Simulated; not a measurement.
# Si (I4/mmm): notebook, part 2 of 2

The steps go on from the part before.

### 5 Relaxation of cell and atoms, PBEsol

input.yaml reads:

```yaml
crystal:
  lattice:
    - [-1.62691493, 1.62691493, 1.32032985]
    - [1.62691493, -1.62691493, 1.32032985]
    - [1.62691493, 1.62691493, -1.32032985]
  atoms:
    - { symbol: Si, position: [0.0, 0.0, 0.0] }
hamiltonian:
  xc: pbesol
  pseudopotentials: { kind: paw }
kpoints:
  mp_grid: { grid: [13, 13, 13] }
scf:
  occupations: { method: fermi_dirac, width: 0.05 }
output:
  forces: true
  stress: true
  eigenvalues: true
relax:
  f_tol: 0.01
  max_steps: 40
  cell: { stress_tol: 0.05 }
```

Potentials or basis: built-in PAW.

Started as:

```bash
$ dft run input.yaml --threads 2 --pin off --max-ram 5632MiB --backend cpu --events-out ev --progress --plain --runs-dir out
```

The program printed:

```text
Warning: RAYON_NUM_THREADS=2 ignored (pool sized by the plan → 2); use --threads N
Engine: dft, aarch64-unknown-linux-gnu
Pseudopotentials: kind: paw
Pseudopotential: Si, paw, valence charge 4, recommended cutoff 420 eV (normal), Si.paw
Functional definition: PBEsol
  exchange = pbesol_x
  correlation = pbesol_c
Crystal: 1 atoms, lattice volume = 13.979 Å³
Basis set: ecut = 420 eV, 273 PW (Γ), exchange–correlation on 36×36×36 points (8 copies of the dense FFT grid, shifted against one another)
Bands: 6, of which v1, the nominal top of the filled ones, is band 2 counted from 1 (1 counted from 0)
Symmetry: 16 space group operations
Space group: I4/mmm (ITA 139), of the structure as read, at distance tolerance 2.4e-5 Å
k-points: 196 of 2197
Non-local potential: Si, projectors of the file, l = 0: 2, l = 1: 2, l = 2: 2
PAW form: soft (Blöchl's): semilocal exchange-correlation on the pseudo side does not see the compensation charge
PAW frozen core: Si, regenerated for the run's functional, and the local potential with it (the file was generated under x = pbe(κ = 0.804, μ = 0.2195149727645171), c = pbe(β = 0.06672455060314922))
PAW one-centre angular grid: Si, 110 points (default); XC on 64 Gauss nodes
Initial density: superposition of atomic densities (neutral atoms: chi_scale 0, normalization atom), corrected by the library's trained network
Initial wavefunctions: pseudopotential atomic-orbital guess
Functional: x = pbesol(κ = 0.804, μ = 0.12345679012345678), c = pbesol(β = 0.046)
SCF iter   1: F=—  HF=-621.128890 eV  |F-HF|=—  |Δ(HF+E_count)|=         —  Δρ=1.63e-3  dr2=2.21e-4  ethr=1.77e-3  ⟨swp⟩=5.4  Hψ=11164  notcnv=0
preconditioner: auto → none  [metal: Δε(μ)=0.026 eV  Ē_g=14.059 eV  σ=0.050 eV  W_gap=0.13  n_scr=0 (ndim 8)  ℏωp=19.9 eV  f_vac=0.000  D(μ)=0.62/eV (n_scr^D=4)]
SCF iter   2: F=—  HF=-621.128873 eV  |F-HF|=—  |Δ(HF+E_count)|=   1.73e-5  Δρ=7.88e-4  dr2=4.83e-5  ethr=5.53e-6  ⟨swp⟩=1.9  Hψ=2922  notcnv=0
SCF iter   3: F=—  HF=-621.128874 eV  |F-HF|=—  |Δ(HF+E_count)|=   1.74e-6  Δρ=6.65e-5  dr2=4.48e-7  ethr=1.21e-6  ⟨swp⟩=2.0  Hψ=1524  notcnv=0
iter 4 did not close the SCF: its close was put off for the readings that it lacked (scf_convergence_deferred on its scf_iter line)
SCF iter   4: F=-621.128874 eV  HF=-621.128874 eV  |F-HF|=7.77e-9  |Δ(HF+E_count)|=   1.53e-7  Δρ=2.59e-5  dr2=3.66e-8  ethr=1.12e-8  ⟨swp⟩=1.6  Hψ=1308  notcnv=0
iter 5 did not close the SCF: its close was put off for the readings that it lacked (scf_convergence_deferred on its scf_iter line)
SCF iter   5: F=-621.128874 eV  HF=-621.128874 eV  |F-HF|=9.41e-11  |Δ(HF+E_count)|=   1.01e-8  Δρ=1.32e-6  dr2=2.11e-10  ethr=9.16e-10  ⟨swp⟩=2.0  Hψ=1513  notcnv=0
SCF iter   6: F=-621.128874 eV  HF=-621.128874 eV  |F-HF|=2.61e-12  |Δ(HF+E_count)|=  1.01e-10  Δρ=2.36e-7  dr2=6.46e-12  ethr=5.27e-12  ⟨swp⟩=1.4  Hψ=3546  notcnv=0
SCF 1 converged in 6 iterations: F = -621.128874 eV  dr2 = 6.46e-12
[... 65 lines left out ...]
SCF iter   4: F=-621.136258 eV  HF=-621.136258 eV  |F-HF|=3.41e-13  |Δ(HF+E_count)|=  6.25e-11  Δρ=6.32e-8  dr2=5.11e-13  ethr=1.00e-12  ⟨swp⟩=5.0  Hψ=3371  notcnv=0
SCF 8 converged in 4 iterations: F = -621.136258 eV  dr2 = 5.11e-13
relax step   8: F+E_penalty+E_count = -621.13625807 eV  Δ(F+E_penalty+E_count) = -7.634e-5 eV  max|allowed force component| = 0.000e0 eV/Å  Δτ_max = 0.0000 Å  P = +0.011 GPa  Ω = 14.134 Å³  stress off target by 1.62e-2 GPa  SCF on the basis re-selected at this cell (its energy is not comparable with the rows above)  (4 SCF iters)
basis re-selected at this cell: Δ(F+E_penalty+E_count) = -7.634e-5 eV, ΔP = +0.011 GPa vs the last step (what re-selecting the basis moved, of the pressure what is left beyond the Pulay correction that the steps carried, after the strain that the cell walked since its last selection, with what the two solves' SCF thresholds leave and, on support functions, any second-order correction that the steps lacked; it is no measure of the basis error at this ecutwfc). This SCF's stress stands 1.62e-2 GPa from its target on what of the cell is left free (relax.cell.stress_tol is 5.00e-2 GPa) and its largest allowed force component is 0.00e0 eV/Å (relax.f_tol is 1.00e-2 eV/Å): within both
SCF converged after 4 iterations
Free energy (F): -621.136258 eV
Harris-Foulkes:  -621.136258 eV  (|F-HF|=3.41e-13)
Internal energy: -621.133466 eV  (E = F + TS)
E sigma→0 (E₀):  -621.134862 eV
Entropy (-TS):   -0.002792 eV (-2.792 meV/atom)
Fermi energy:    10.931129 eV
--- Per-component energies (eV) ---
  E_band       = 20.542918
  E_kinetic    = 41.763090
  E_local      = 2.612106  (includes V_loc(G=0)·N_el)
  E_nonlocal   = 25.391421
  E_hartree    = 0.564131
  E_xc         = -55.910839
  E_vxc        = -48.396530  (∫ρ·V_xc dr)
  E_paw        = -498.383545  (= ΣΔE_a)
  E_vpaw       = -1.955437  (= ΣTr[D̂ρ^β])
  E_aug_tail   = 0.000007  (compensation charges beyond the density's cutoff)
  E_ewald      = -137.201396
  E_core_change = 0.031561  (= ΣΔE_core)
  E_smearing   = -0.002792  (= −TS)
  E_closure    = 0.000000  (closes the sum)
  Σ components = -621.136258   (vs F -621.136258, Δ=0.00e0)
--- Forces (eV/Å), atoms counted from 1 ---
  atom   1  Si     0.00000000    -0.00000000    -0.00000000
  max |Σ_I F_I| component: 1.97e-31 eV/Å
--- Stress (GPa, compression-positive) ---
        0.016205      -0.000000      -0.000000
       -0.000000       0.016205       0.000000
       -0.000000       0.000000       0.001732
  P = ⅓ Tr σ = 0.0114 GPa (0.114 kbar)
--- Band table (eV; the first three rows and the last of 196) ---
  k-point 0: bands = ["-3.7159", "19.9510", "20.4214", "20.4214", "23.1712", "25.2992"]
  k-point 1: bands = ["-3.5601", "17.3547", "20.5291", "21.7398", "24.1405", "24.3898"]
  k-point 2: bands = ["-3.0936", "14.3175", "20.8440", "22.2429", "23.2267", "25.4792"]
  k-point 195: bands = ["6.9682", "8.3155", "9.6889", "12.5344", "16.2673", "18.5371"]
--- Relaxed structure (7 steps of the walk, 6 accepted, 1 SCFs on fresh bases) ---
  F+E_penalty+E_count = -621.13625807 eV   max|allowed force component| = 0.000e0 eV/Å   (the final SCF, on the basis selected at the relaxed cell)
  cell:  # Å, volume = 14.1345 Å³
    - [-1.6556261213577772, 1.6556261213577772, 1.2891234375863363]
    - [1.6556261213577772, -1.6556261213577772, 1.2891234375863363]
    - [1.6556261213577772, 1.6556261213577772, -1.2891234375863363]
  atoms:
    - { symbol: Si, position: [0.0, 0.0, 0.0] }
```

It took 5.2 s on 2 threads of Arm Neoverse V2, shared host; peak memory 0.28 GiB.

What came out:

```yaml
Free_energy: -621.1363 eV
Relaxed_volume: 14.13 Å³/atom
Relaxed_cell: a = 2.673 Å, b = 2.673 Å, c = 2.673 Å, α = 103.45°, β = 103.45°, γ = 122.33°
Space_group_after_relaxing_to_0.05_Å: I4/mmm (No. 139)
Energy_gained_by_relaxing: 7.4 meV/atom
Ionic_steps: 7
Pressure_after_relaxing: 0.0 GPa
Band_gap_on_the_k_mesh: none (metal or under the smearing width)
```

The path:
```csv
step,energy change (eV),largest force (eV/Å),volume (Å³)
1,0.0000,0.0000,13.98
2,-0.0028,0.0000,14.09
3,-0.0060,0.0000,14.14
4,-0.0072,0.0000,14.17
5,-0.0073,0.0000,14.12
6,-0.0073,0.0000,14.13
7,-0.0074,0.0000,14.13
```

Final structure:
```
Si
1.0
    -1.65563    1.65563    1.28912
     1.65563   -1.65563    1.28912
     1.65563    1.65563   -1.28912
Si
1
Direct
  0.00000 0.00000 0.00000
```

Levels at points of the mesh, in eV from the Fermi level:
```
           k point  band 1  band 2  band 3  band 4  band 5  band 6
(0.00, 0.00, 0.00)  -14.65    9.02    9.49    9.49   12.24   14.37
```

Caveat: the plane-wave basis is chosen anew once the cell has moved, so the energies of steps on either side of that aren't comparable; the PAW data sets come from PBE, with cores solved anew for the run's functional, which leaves a small shift of forces and pressure.

### 6 The runs side by side

```csv
task,level,cell,smearing,gap on the mesh (eV),pressure (GPa),relaxed volume (Å³/atom)
single point,PBE,as given,gaussian 0.011 eV,none,3.4,-
relaxation of cell and atoms,PBE,relaxed,fermi-dirac 0.05 eV,none,0.0,14.51
relaxation of cell and atoms,LDA,relaxed,fermi-dirac 0.05 eV,none,0.0,13.97
relaxation of cell and atoms,PBEsol,relaxed,fermi-dirac 0.05 eV,none,0.0,14.13
```

Alike in all rows: potentials or basis built-in PAW; no spin polarisation; k mesh 13 × 13 × 13; cutoff (eV) 420.

Caveats: the plane-wave basis is chosen anew once the cell has moved, so the energies of steps on either side of that aren't comparable (some runs); the PAW data sets come from PBE, with cores solved anew for the run's functional, which leaves a small shift of forces and pressure (some runs).

Total energies depend on the potentials used, so only differences within one code and one set of settings carry meaning.
